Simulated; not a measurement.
Density of states of CdTe (Cmc2_1, a = 4.677 Å, b = 8.093 Å, c = 7.667 Å, α = 90.00°, β = 90.00°, γ = 90.00°), in states per eV and primitive cell, averaged over bins of 0.5 eV. Computed with an electronic-structure code, DFT PBE, scalar-relativistic, plane waves, PAW.

Cutoff 420 eV; k points 10×10×6 on the computed 4-atom cell (Γ-centred); Gaussian smearing, width 0.02 eV; no spin polarisation.

The cell is relaxed at this level. The states (both spins) are summed by tetrahedra on a 15×15×9 mesh at the self-consistent density. Energies are bin centres; the table starts no lower than −8 eV and ends at 6 eV, or lower where the solved bands end.

The gap is 0.61 eV at this level, with the zero inside it.

```csv
E − E_F (eV),total,Te 5p,Cd 5s,Cd 4d,Te 5s
-7.80,6.15,0.06,0.09,5.32,0.67
-7.30,0.00,0.00,0.00,0.00,0.00
-6.80,0.00,0.00,0.00,0.00,0.00
-6.30,0.00,0.00,0.00,0.00,0.00
-5.80,0.00,0.00,0.00,0.00,0.00
-5.30,0.00,0.00,0.00,0.00,0.00
-4.80,0.00,0.00,0.00,0.00,0.00
-4.30,3.58,2.07,1.39,0.03,0.05
-3.80,2.36,1.37,0.78,0.05,0.12
-3.30,0.97,0.57,0.27,0.03,0.08
-2.80,1.70,1.40,0.16,0.04,0.05
-2.30,2.86,2.52,0.12,0.06,0.04
-1.80,4.29,3.89,0.08,0.10,0.02
-1.30,5.56,5.10,0.04,0.15,0.01
-0.80,2.36,2.18,0.01,0.08,0.00
-0.30,0.32,0.30,0.00,0.01,0.00
0.20,0.00,0.00,0.00,0.00,0.00
0.70,0.02,0.01,0.01,0.00,0.00
1.20,0.11,0.03,0.06,0.00,0.02
1.70,0.73,0.22,0.34,0.00,0.06
2.20,3.43,1.02,1.45,0.01,0.15
2.70,2.77,0.90,1.13,0.00,0.07
3.20,0.93,0.31,0.35,0.00,0.01
3.70,2.35,0.19,0.15,0.00,0.00
4.20,4.00,0.28,0.24,0.00,0.01
4.70,3.05,0.14,0.09,0.00,0.00
5.20,3.88,0.16,0.09,0.00,0.00
5.70,2.56,0.09,0.05,0.00,0.00
```

The columns after the total are the Löwdin projections on the occupied valence shells of the potentials. The rest of the total lies in shells that are empty in the free atom, which aren't projected, and between the atoms.

Spin-orbit coupling is left out, which matters for the bands of heavy elements.

This wurtzite form isn't the usual stable structure of the compound.

Cost: 1 run of about 4.6 core-minutes, on Intel Xeon Platinum 8375C (Ice Lake) (shared hosts).